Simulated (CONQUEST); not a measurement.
The system is Ag.

```
Ag
1.0
     2.88888    0.00000    0.00000
     0.00000    2.88888    0.00000
     0.00000    0.00000    4.08550
Ag
2
Direct
  0.00000 0.00000 0.00000
  0.50000 0.50000 0.50000
```

* Program: CONQUEST 1.3
* Task: single point
* Functional: PBE
* Potentials or basis: PseudoDojo NC PBE, DZP, grid cutoff 120 Ha
* k mesh: 9 × 9 × 7
* Occupations: fermi-dirac, width 0.05 eV
* Spin: no spin polarisation

On this cell: pressure 5.0 GPa; largest force zero by symmetry; band gap on the k mesh none (metal or under the smearing width).

The same run follows on a disturbed copy (atoms of the box moved at random, drawn with an rms of 0.05 Å):

```xyz
2
Lattice="2.8889 0.0000 0.0000 0.0000 2.8889 0.0000 0.0000 0.0000 4.0855" Properties=species:S:1:pos:R:3 pbc="T T T"
Ag   -0.0123   -0.0124   -0.0071
Ag    1.4370    1.4304    2.0442
```

What changes?

The energy (extrapolated to zero smearing) moves by +0.0 meV/atom; pressure 5.3 GPa; largest force 0.083 eV/Å; band gap on the k mesh none (metal or under the smearing width).

Forces in eV/Å, atoms in the order of the input:
```
Ag   0.006 -0.013  0.081
Ag  -0.017 -0.004 -0.061
```

The forces don't sum to zero, so they hold noise of the program's grid.

Caveats: the basis of atomic orbitals isn't converged, which shifts pressures, moduli and gaps; the run breaks the cell's symmetry a little (some runs).

Of two timed runs behind this (PBE single point), the shorter took 44 s of wall time and the longer 54 s, on one thread of Intel Xeon 6975P-C (Granite Rapids). Launch command: `Conquest`. The hosts were shared with other jobs.
